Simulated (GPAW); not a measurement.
Runs of GPAW 26.7.0 on AlN. Symmetry: P6_3mc, No. 186, hexagonal system. The conventional cell has a = 3.113 Å, b = 3.113 Å, c = 4.981 Å, α = 90.00°, β = 90.00°, γ = 120.00°. Al (site symmetry 3m) is surrounded by 4 N at 1.89 Å. N (site symmetry 3m) is surrounded by 4 Al at 1.89 Å. 

```tsv
task	level	potentials or basis	cell	k mesh	cutoff (eV)	supercell	supercell k mesh	displacement	relaxed first	ecut relax	grid spacing	gap on the mesh (eV)	pressure (GPa)	relaxed volume (Å³/atom)	largest force (eV/Å)
gruneisen	LDA	the program's PAW data sets (release 1.2.1) made for this functional, pw	relaxed	7 × 7 × 4	680	1 × 1 × 1	7 × 7 × 4	0.03	cell	800	-	4.42	0.0	-	-
band structure	PBE	GPAW PAW data sets (gpaw-data 1.2.1), fd	as given	7 × 7 × 4	-	-	-	-	-	-	0.2 Å	4.25	-	-	-
relaxation of cell and atoms	revPBE	the program's PAW data sets (release 1.2.1) made for this functional, pw	relaxed	7 × 7 × 5	800	-	-	-	-	-	-	(a)	-0.1	10.84	0.01
relaxation of cell and atoms	RPBE	the program's PAW data sets (release 1.2.1) made for this functional, pw	relaxed	7 × 7 × 4	800	-	-	-	-	-	-	3.88	0.1	10.88	-
relaxation of cell and atoms	revTPSS	GPAW PAW data sets (gpaw-data 1.2.1), pw	relaxed	7 × 7 × 4	800	-	-	-	-	-	-	3.97	0.0	10.61	0.01
band structure	PBE	GPAW PAW data sets (gpaw-data 1.2.1), pw	as given	7 × 7 × 4	800	-	-	-	-	-	-	4.23	4.6	-	0.13
relaxation of cell and atoms	PBE+D4	GPAW PAW data sets (gpaw-data 1.2.1), pw	relaxed	7 × 7 × 4	800	-	-	-	-	-	-	(b)	-0.1	10.45	-
relaxation of cell and atoms	BP86+D4	PAW data sets generated in the run's folder for this functional, pw	relaxed	7 × 7 × 4	800	-	-	-	-	-	-	4.42	0.0	10.30	0.01
```

Alike in all rows: no spin polarisation; smearing fermi-dirac 0.05 eV.

Q: Estimate the missing entries.

A: (a) 3.90; (b) 4.21.

Caveats: an odd mesh through Γ misses points on the zone boundary, where band edges often lie (some runs); the real-space grid changes only in steps as the cell moves (some runs); the cutoff is short for stress and forces, so pressures can be off by a GPa or more (some runs); the density grid can change from cell to cell, which puts small steps into energies and stress (some runs); the LO-TO splitting is left out (some runs); the real-space grid adds noise to forces (some runs); the forces don't sum to zero, a sign of grid noise (some runs).

Not every run made on this cell is shown here.

Cost: 8 timed runs behind this (inputs of 4 atoms) needed 53 s to 8.1 min of wall time each (median 1.9 min), on one thread of various AMD EPYC, Arm Neoverse and Intel Xeon processors. For example: PBE+D4 cell relaxation, 53 s; PBE band structure (2 runs), 57 to 75 s each; BP86+D4 cell relaxation, 90 s; revPBE cell relaxation, 2.3 min; RPBE cell relaxation, 2.9 min; revTPSS cell relaxation, 8.1 min. The times give a sense of scale, and aren't a controlled comparison. The hosts were shared with other jobs.
